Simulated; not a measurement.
**CaF2 with Gd replacing Ca — gradients and hyperfine constants around a point defect**

Defect: Gd replacing Ca, cell charge +1, 24 atoms; a supercell of CaF2 (fluorite type, Fm-3m) built from a measured structure from the Crystallography Open Database (COD), with the ions relaxed around the defect (PBE).

Space group Fm-3m (No. 225); a = 10.9240 Å.

```
site  Wyckoff  site symmetry       x       y       z
  Gd       4a           m-3m  0.0000  0.0000  0.0000
 Ca2      24d           m.mm  0.2500  0.2500  0.0000
 Ca8       4b           m-3m  0.5000  0.5000  0.5000
  F9      32f            .3m  0.1223  0.1223  0.1223
 F12      32f            .3m  0.6268  0.3732  0.3732
```

One atom of each set is listed; the run and its k-mesh use a cell of 24 atoms with edges of 7.72, 7.72, 7.72 Å.

The numbers come from a DFT calculation (PBE, plane waves and PAW, scalar-relativistic, collinear spin, 420 eV cutoff, Γ-centred 3×3×3 k-points, Fermi–Dirac smearing 0.01 eV, cell charge +1). Start moments as typed (μB): 7 on each Gd, none on the rest.

V_zz is the principal component of the electric field gradient with the largest magnitude, η = (V_xx − V_yy)/V_zz and C_Q = eQV_zz/h.

Moments used: Q(157Gd) = 1350 mb; Q(43Ca) = -40.80 mb. A dash for C_Q marks nuclei without such a moment.

A_iso = (2μ₀/3) g_e μB g_N μN ρ_s(0)/(2S h), the Fermi-contact part, from the all-electron spin density at the nucleus; none is given for heavy atoms that carry spin.

(1) What gradients do the nuclei at and around the defect feel?

## Answers

(1) The cell carries 7 unpaired electrons (S = 7/2).

```tsv
site	atoms alike	distance (Å)	to the next image (Å)	V_zz (10²¹ V/m²)	η	C_Q (MHz)	m (μB)	A_iso (MHz)
Gd	1	0.00	7.72	0.00	–	0	6.83	–
F9	8	2.31	5.99	1.06	0.00	–	0.00	0.2 (19F)
Ca2	6	3.86	3.86	0.79	0.97	-0.776	0.00	0.0 (43Ca)
F12	8	4.52	4.52	0.048	0.00	–	0.00	0.0 (19F)
Ca8	1	5.46	5.46	0.00	–	0	0.00	0.0 (43Ca)
```

In the pure host every site is cubic and has no gradient, so all of these come from the defect and its images; values under about 0.05 can also be noise of the relaxation.

The impurity has 8 F at 2.31 Å.

The defect repeats with the cell of 24 atoms, so it feels its images. Ca2, F12 and Ca8 lie about as near to a second image as to the first, so V_zz and η there (zeros too) aren't those beside a lone defect. The relaxation keeps the site symmetry m-3m of the start, so the impurity can't leave its site; a start off the site could end lower. A uniform background compensates the cell's charge. Without spin–orbit coupling the gradients at and beside Gd can be off by some per cent, at some sites by more. The cell keeps the host's lattice, and with the defect in it the PBE pressure is 5 GPa (in a charged cell this depends on the convention for the mean potential). Where η is near 1 the sign of V_zz means little. Semilocal functionals spread defect spins too far and underestimate core polarisation. Measured constants also hold orbital terms, which on transition-metal ions can be as large as the contact part and opposite in sign. On Gd A_iso is a small difference of large parts, and can be wrong severalfold and even in sign.

Time and hardware: the run behind this (24 atoms in its input) took 1.7 min of wall time on one thread of Arm Neoverse V2. The command was `dft run input.yaml --threads 1 --pin off --max-ram 3072MiB --backend cpu --events-out ev --progress --plain --runs-dir out`. The machine was shared with other jobs. The program was a development build.
